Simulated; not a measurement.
**MgTl under pressure**

Method: DFT r2SCAN, scalar-relativistic, plane waves, PAW. (500 eV cutoff, 12×12×12 k-mesh, Gaussian smearing of 0.10 eV, no spin polarisation)

Reference structure (relaxed):

```
Mg Tl
1.0
     3.63500    0.00000    0.00000
     0.00000    3.63500    0.00000
     0.00000    0.00000    3.63500
Mg Tl
1 1
Direct
  0.00000 0.00000 0.00000
  0.50000 0.50000 0.50000
```

Cell and atoms are relaxed at each pressure within the symmetry of the start, at zero temperature, so transitions that lower the symmetry aren't seen. The k-mesh given is that at zero pressure and may differ at others. a, b and c are the lengths of the cell vectors above.

Spin–orbit coupling is left out, which can shift energies with elements as heavy as these.

| P (GPa) | V (Å³/atom) | V/V0 | a (Å) | b (Å) | c (Å) |
| --- | --- | --- | --- | --- | --- |
| -3 | 26.40 | 1.099 | 3.751 | 3.751 | 3.751 |
| 0 | 24.02 | 1.000 | 3.635 | 3.635 | 3.635 |
| 3 | 22.52 | 0.938 | 3.558 | 3.558 | 3.558 |
| 8 | 20.79 | 0.866 | 3.464 | 3.464 | 3.464 |
| 15 | 19.23 | 0.801 | 3.375 | 3.375 | 3.375 |
| 30 | 17.13 | 0.713 | 3.248 | 3.248 | 3.248 |
| 60 | 14.88 | 0.620 | 3.099 | 3.099 | 3.099 |

Q: What bulk modulus and pressure derivative fit these points?

A: A third-order Birch–Murnaghan fit gives B0 = 39 GPa and B0' = 4.8.

Time and hardware: 7 of the runs behind this (inputs of 2 atoms) took 14 to 33 s of wall time each (median 24 s), on one thread of Arm Neoverse V1 or Arm Neoverse V2. For example: r2SCAN cell relaxation, 20 s. Launch command: `dft run input.yaml --threads 1 --pin off --max-ram 2560MiB --backend cpu --events-out ev --progress --plain --runs-dir out`. The hosts were shared with other jobs. The program was a development build.
